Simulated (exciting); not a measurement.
# MnPt (P4/mmm) in exciting: single point with PBE

Aim: the single point of MnPt with PBE.

All numbers are computed with exciting sodium; they aren't measurements. Logs are shortened: lines on timing, memory, paths and dates and some standing lists are left out, and cuts for length are marked.

### Step 1. The crystal as given

It takes space group P4/mmm (No. 123, tetragonal). The conventional cell has a = 2.830 Å, b = 2.830 Å, c = 3.660 Å, α = 90.00°, β = 90.00°, γ = 90.00°. Pt (site symmetry 4/mmm) is surrounded by 8 Mn at 2.71 Å and 4 Pt at 2.83 Å. Mn (site symmetry 4/mmm) is surrounded by 8 Pt at 2.71 Å and 4 Mn at 2.83 Å.

### Step 2. Single point, PBE, collinear spin, ferromagnetic start

input.xml

```xml
<input>
  <title>MnPt</title>
  <structure speciespath="./" tshift="false">
    <crystal scale="1">
      <basevect>5.347924932691 0.000000000000 0.000000000000</basevect>
      <basevect>0.000000000000 5.347924932691 0.000000000000</basevect>
      <basevect>0.000000000000 0.000000000000 6.916397616130</basevect>
    </crystal>
    <species speciesfile="Pt.xml" rmt="2.3">
      <atom coord="0.500000000000 0.500000000000 0.500000000000" bfcmt="0 0 0"/>
    </species>
    <species speciesfile="Mn.xml" rmt="2">
      <atom coord="0.000000000000 0.000000000000 0.000000000000" bfcmt="0 0 -8"/>
    </species>
  </structure>
  <groundstate do="fromscratch" ngridk="9 9 7" rgkmax="9" gmaxvr="14" lmaxapw="10" lmaxmat="10" lmaxvr="8" xctype="GGA_PBE" stype="Gaussian" swidth="0.00040424" nempty="28" ValenceRelativity="iora*" epsengy="1e-05" epspot="1e-05" maxscl="90" tforce="true" outputlevel="normal">
    <spin reducebf="0.5"/>
  </groundstate>
</input>
```

Potentials or basis: all-electron LAPW+lo, shipped species files, valence relativity iora*.

Run with:

```bash
> OMP_NUM_THREADS=1 exciting_smp
```

INFO.OUT:

```text
================================================================================
EXCITING SODIUM started
[... 10 lines left out ...]

 Lattice vectors (cartesian) :
      5.3479249327      0.0000000000      0.0000000000
      0.0000000000      5.3479249327      0.0000000000
      0.0000000000      0.0000000000      6.9163976161

 Reciprocal lattice vectors (cartesian) :
      1.1748828539      0.0000000000      0.0000000000
      0.0000000000      1.1748828539      0.0000000000
      0.0000000000      0.0000000000      0.9084476712

 Unit cell volume                           :     197.8110542497
 Brillouin zone volume                      :       1.2539754888

 Species :    1 (Pt)
     parameters loaded from                 :    Pt.xml
     name                                   :    platinum
     nuclear charge                         :     -78.00000000
     electronic charge                      :      78.00000000
     atomic mass                            :  355605.43990000
     muffin-tin radius                      :       2.30000000
     # of radial points in muffin-tin       :     450

     atomic positions (lattice) :
       1 :   0.50000000  0.50000000  0.50000000

     magnetic fields (cartesian) :
       1 :   0.00000000  0.00000000  0.00000000

 Species :    2 (Mn)
     parameters loaded from                 :    Mn.xml
     name                                   :    manganese
     nuclear charge                         :     -25.00000000
     electronic charge                      :      25.00000000
     atomic mass                            :  100145.93690000
     muffin-tin radius                      :       2.00000000
     # of radial points in muffin-tin       :     350

     atomic positions (lattice) :
       1 :   0.00000000  0.00000000  0.00000000

     magnetic fields (cartesian) :
       1 :   0.00000000  0.00000000 -8.00000000

 Total number of atoms per unit cell        :       2

 Spin treatment                             :    spin-polarised
 Global magnetic field (cartesian) :        0.00000000   0.00000000   0.00000000
 collinear magnetisation in z-direction

 Number of Bravais lattice symmetries       :      16
 Number of crystal symmetries               :      16

 k-point grid                               :       9    9    7
 Total number of k-points                   :      60
 k-point set is reduced with crystal symmetries

 R^MT_min * |G+k|_max (rgkmax)              :       9.00000000
 Species with R^MT_min                      :       2 (Mn)
 Maximum |G+k| for APW functions            :       4.50000000
 Maximum |G| for potential and density      :      14.00000000

 G-vector grid sizes                        :      24    24    32
 Total number of G-vectors                  :    9123

 Maximum angular momentum used for
     APW functions                          :      10
     computing H and O matrix elements      :      10
     potential and density                  :       8
     inner part of muffin-tin               :       2

 Total nuclear charge                       :    -103.00000000
 Total electronic charge                    :     103.00000000
 Total core charge                          :      58.00000000
 Total valence charge                       :      45.00000000

 Number of empty states                     :      28
 Total number of valence states             :     102

 Maximum Hamiltonian size                   :     353
 Maximum number of plane-waves              :     314
 Total number of local-orbitals             :      39

 Exchange-correlation type                  :      20
     Perdew-Burke-Ernzerhof, Phys. Rev. Lett. 77, 3865 (1996)
     Generalised gradient approximation (GGA)

 Smearing scheme                            :    Gaussian
 Smearing width                             :       0.00040424

 Using multisecant Broyden potential mixing
[... 16 lines left out ...]
+ SCF iteration number :    1                                                  +
++++++++++++++++++++++++++++++++++++++++++++++++++++++++++++++++++++++++++++++++
 Total energy                               :    -19550.36505439
 _______________________________________________________________
 Fermi energy                               :         0.42409794
 Kinetic energy                             :     22325.67363171
 Coulomb energy                             :    -41466.80200125
 Exchange energy                            :      -403.29467200
 Correlation energy                         :        -5.94201285
 No external B-field energy in total energy

 DOS at Fermi energy (states/Ha/cell)       :       119.95934449

 Electron charges :
     core                                   :        58.00000000
     core leakage                           :         0.00226500
     valence                                :        45.00000000
     interstitial                           :         4.74090235
     charge in muffin-tin spheres :
                  atom     1    Pt          :        73.99064731
                  atom     2    Mn          :        24.26845034
     total charge in muffin-tins            :        98.25909765
     total charge                           :       103.00000000
[... 338 lines left out ...]
 Moments :
     interstitial                           :         0.27001422
     moment in muffin-tin spheres :
                  atom     1    Pt          :         0.35278309
                  atom     2    Mn          :         3.59683360
     total moment in muffin-tins            :         3.94961669
     total moment                           :         4.21963091

 RMS change in effective potential (target) :  0.282680E-02  ( 0.100000E-04)
 Absolute change in total energy   (target) :   3.48534      ( 0.100000E-04)
 Charge distance                   (target) :  0.841740E-03  ( 0.100000E-04)
 Abs. change in max-nonIBS-force   (target) :   0.00000      ( 0.500000E-04)

++++++++++++++++++++++++++++++++++++++++++++++++++++++++++++++++++++++++++++++++
[... 9 further cycles ...]
+ SCF iteration number :   20                                                  +
++++++++++++++++++++++++++++++++++++++++++++++++++++++++++++++++++++++++++++++++
 Total energy                               :    -19605.39118133
 _______________________________________________________________
 Fermi energy                               :         0.42528453
 Kinetic energy                             :     22282.76430169
 Coulomb energy                             :    -41478.46037803
 Exchange energy                            :      -403.76322791
 Correlation energy                         :        -5.93187709
 No external B-field energy in total energy

 DOS at Fermi energy (states/Ha/cell)       :        40.05903313

 Electron charges :
     core                                   :        58.00000000
     core leakage                           :         0.00208634
     valence                                :        45.00000000
     interstitial                           :         4.34782359
     charge in muffin-tin spheres :
                  atom     1    Pt          :        75.80148636
                  atom     2    Mn          :        22.85069005
     total charge in muffin-tins            :        98.65217641
     total charge                           :       103.00000000
[... 343 lines left out ...]
 Moments :
     interstitial                           :         0.24740842
     moment in muffin-tin spheres :
                  atom     1    Pt          :         0.35272686
                  atom     2    Mn          :         3.53322196
     total moment in muffin-tins            :         3.88594881
     total moment                           :         4.13335723

 RMS change in effective potential (target) :  0.191542E-08  ( 0.100000E-04)
 Absolute change in total energy   (target) :  0.201169E-05  ( 0.100000E-04)
 Charge distance                   (target) :  0.715723E-09  ( 0.100000E-04)
 Abs. change in max-nonIBS-force   (target) :   0.00000      ( 0.500000E-04)

++++++++++++++++++++++++++++++++++++++++++++++++++++++++++++++++++++++++++++++++
| Convergency criteria checked for the last 2 iterations                       +
| Convergence targets achieved. Performing final SCF iteration                 +
++++++++++++++++++++++++++++++++++++++++++++++++++++++++++++++++++++++++++++++++
 Total energy                               :    -19605.39895510
 _______________________________________________________________
 Fermi energy                               :         0.42528034
 Kinetic energy                             :     22282.76247867
 Coulomb energy                             :    -41478.46607253
 Exchange energy                            :      -403.76348250
 Correlation energy                         :        -5.93187873
 No external B-field energy in total energy

 DOS at Fermi energy (states/Ha/cell)       :        39.87835728

 Electron charges :
     core                                   :        58.00000000
     core leakage                           :         0.00208634
     valence                                :        45.00000000
     interstitial                           :         4.34778915
     charge in muffin-tin spheres :
                  atom     1    Pt          :        75.80145588
                  atom     2    Mn          :        22.85075497
     total charge in muffin-tins            :        98.65221085
     total charge                           :       103.00000000

 Moments :
     interstitial                           :         0.24740842
     moment in muffin-tin spheres :
                  atom     1    Pt          :         0.35272686
                  atom     2    Mn          :         3.53322195
     total moment in muffin-tins            :         3.88594881
     total moment                           :         4.13335723

++++++++++++++++++++++++++++++++++++++++++++++++++++++++++++++++++++++++++++++++
+ Self-consistent loop stopped                                                 +
++++++++++++++++++++++++++++++++++++++++++++++++++++++++++++++++++++++++++++++++
 STATE.OUT is written

--------------------------------------------------------------------------------
- Writing atomic positions and forces                                          -
--------------------------------------------------------------------------------

 Atomic positions (lattice) :
 atom     1  Pt  :     0.50000000    0.50000000    0.50000000
 atom     2  Mn  :     0.00000000    0.00000000    0.00000000

 Total atomic forces including IBS (cartesian) :
 atom     1  Pt  :     0.00000000    0.00000000    0.00000000
 atom     2  Mn  :    -0.00000000   -0.00000000    0.00000000

 Atomic force components including IBS (cartesian) :
 atom     1  Pt  :     0.00000000    0.00000000    0.00000000   HF force
                 :     0.00000000   -0.00000000    0.00000000   core correction
                 :     0.00000000    0.00000000    0.00000000   IBS correction
 atom     2  Mn  :    -0.00000000    0.00000000    0.00000000   HF force
                 :    -0.00000000    0.00000000    0.00000000   core correction
                 :     0.00000000   -0.00000000    0.00000000   IBS correction

********************************************************************************
[... 7 lines left out ...]
| EXCITING SODIUM stopped                                                      =
================================================================================
```

Run time: 6.3 min. Hardware: 1 thread of Arm Neoverse V2, shared host; peak memory 0.15 GiB.

Results:

```
Free energy                                       : -533490.0836 eV
Band gap on the k mesh                            : none (metal or under the smearing width)
Net moment                                        : 4.13 μB per cell
Site moments                                      : Pt +0.35; Mn +3.53 μB
All electrons inside the program's atomic spheres : Pt 75.80; Mn 22.85 (radii Pt 2.3, Mn 2.0 bohr)
```

Levels at points of the mesh, in eV from the Fermi level:
Spin up:
| k point | band 23 | band 24 | band 25 | band 26 | band 27 | band 28 |
| --- | --- | --- | --- | --- | --- | --- |
| (0.00, 0.00, 0.00) | -0.44 | -0.09 | -0.09 | 2.93 | 10.38 | 10.47 |
Spin down:
```tsv
k point	band 18	band 19	band 20	band 21	band 22	band 23
(0.00, 0.00, 0.00)	-2.31	-2.31	-1.05	0.46	1.66	2.49
```

 Spin-orbit coupling is left out, which matters for the levels of Pt.
